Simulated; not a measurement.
Runs of the program on LaP. The structure is cubic, space group Fm-3m (No. 225). Conventional cell: a = 6.025 Å, b = 6.025 Å, c = 6.025 Å, α = 90.00°, β = 90.00°, γ = 90.00°. La (site symmetry m-3m) has 6 P at 3.01 Å as nearest neighbours. P (site symmetry m-3m) has 6 La at 3.01 Å as nearest neighbours.

| level | gap on the mesh (eV) | pressure (GPa) |
| --- | --- | --- |
| revPBE | none | (a) |
| PBEsol | none | -1.7 |
| RPBE | none | 2.8 |
| LDA | none | -3.2 |
| BLYP | none | (b) |

Alike in all rows: task band structure; potentials or basis built-in PAW; no spin polarisation; cell as given; k mesh 8 × 8 × 8; cutoff (eV) 420; smearing fermi-dirac 0.05 eV.

Estimate the missing entries.

(a) 2.3; (b) 4.9.

Caveats: spin-orbit coupling is left out, which moves the levels of the heavy elements; the PAW data sets come from PBE, with cores solved anew for the run's functional, which leaves a small shift of forces and pressure.

A k mesh can miss the band edges, and the runs leave out spin-orbit coupling on La.

A gap of «none» marks a metal or a gap under the smearing width.

Runs at the PBE level aren't shown here.

Wall time of the runs with 2 atoms in the input: revPBE band structure, 1.5 s; RPBE band structure, 1.5 s; LDA band structure, 1.5 s; BLYP band structure, 1.5 s; PBEsol band structure, 2 s. They ran on 2 threads of Arm Neoverse V2. Each time covers all that its run computed. The hosts were shared with other jobs. The program was a development build.
